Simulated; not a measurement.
# SnS: a vibration from a frozen displacement

All numbers below come from DFT PBEsol, scalar-relativistic, plane waves, PAW. The runs took a 420 eV cutoff, a Γ-centred 4×8×6 mesh and Gaussian smearing (0.05 eV). No spin polarisation. Energies are free energies at this smearing, counted from the undisturbed cell; pressure is positive in compression.

Reference structure (relaxed at this level):

```yaml
crystal:
  lattice:
    - [11.09675, 0.00000, 0.00000]
    - [0.00000, 3.98441, 0.00000]
    - [0.00000, 0.00000, 4.23154]
  atoms:
    - { symbol: Sn, position: [0.11858, 0.25000, 0.11017] }
    - { symbol: Sn, position: [0.38142, 0.75000, 0.61017] }
    - { symbol: Sn, position: [0.61858, 0.25000, 0.38983] }
    - { symbol: Sn, position: [0.88142, 0.75000, 0.88983] }
    - { symbol: S, position: [0.85335, 0.25000, 0.47475] }
    - { symbol: S, position: [0.64665, 0.75000, 0.97475] }
    - { symbol: S, position: [0.35335, 0.25000, 0.02525] }
    - { symbol: S, position: [0.14665, 0.75000, 0.52525] }
```

Every Sn atom is moved by x along the Cartesian unit vector (0.098, -0.624, -0.775); the cell and all other atoms stay fixed. The cell's volume is 187.09 Å³; the moved atoms weigh 474.840 u together and the others 128.240 u. Some rows repeat others by symmetry and weren't run.

```csv
x (Å),ΔE (meV/cell),total force on the moved atoms along the move (eV/Å),pressure (GPa)
-0.1000,46.68,0.9477,0.1963
-0.0875,35.61,0.8234,0.1520
-0.0750,26.09,0.7015,0.1137
-0.0625,18.07,0.5816,0.0814
-0.0500,11.54,0.4633,0.0551
-0.0375,6.48,0.3463,0.0347
-0.0250,2.88,0.2304,0.0201
-0.0125,0.72,0.1150,0.0114
0.0000,0.00,0.0000,0.0085
0.0125,0.72,-0.1150,0.0114
0.0250,2.88,-0.2304,0.0201
0.0375,6.48,-0.3463,0.0347
0.0500,11.54,-0.4633,0.0551
0.0625,18.07,-0.5816,0.0814
0.0750,26.09,-0.7015,0.1137
0.0875,35.61,-0.8234,0.1520
0.1000,46.68,-0.9477,0.1963
```

**Question.** What frequency belongs to this motion?

**Answer.** The force constant is k = −dF/dx = 9.200 eV/Å², from the parabola through x = -0.0125, 0 and 0.0125. In every cell the moved atoms swing against the rest, so the mass is μ = m₁m₂/(m₁ + m₂) = 100.971 u, and ν̃ = 521.5 cm⁻¹ × √(|k|/μ) = 157 cm⁻¹. The pattern needn't be a normal mode: ν̃² is then a weighted mean of the squared nonzero frequencies at the zone centre of this cell, taken without macroscopic field, so it lies between the lowest and the highest of them.

**Question.** How far does the harmonic law reach?

**Answer.** At x = -0.100 Å, kx²/2 = 46.00 meV against the computed 46.68 meV (+1.5 %): the well is still close to harmonic there.

**Question.** The pressure changes with x². What does that say about the frequency under compression?

**Answer.** With E = k(V)x²/2, k ∝ V^(−2γ) and x scaling with the cell as V^(1/3), P − P0 = −∂E/∂V = (2γ − 2/3) ΔE/V. At x = 0.0250 Å, V(P − P0) = 187.09 × 0.01165 / 160.2 eV = 13.60 meV and ΔE = 2.88 meV, so γ = 1/3 + V(P − P0)/(2ΔE) = 2.70. This is the Grüneisen parameter of the motion under uniform scaling of the cell: shrinking the cell evenly by 1 % in volume raises the frequency by about 2.70 %.

Cost: 9 runs of about 4.8 core-minutes in all, on AMD EPYC 9R45 (Zen 5) (shared hosts).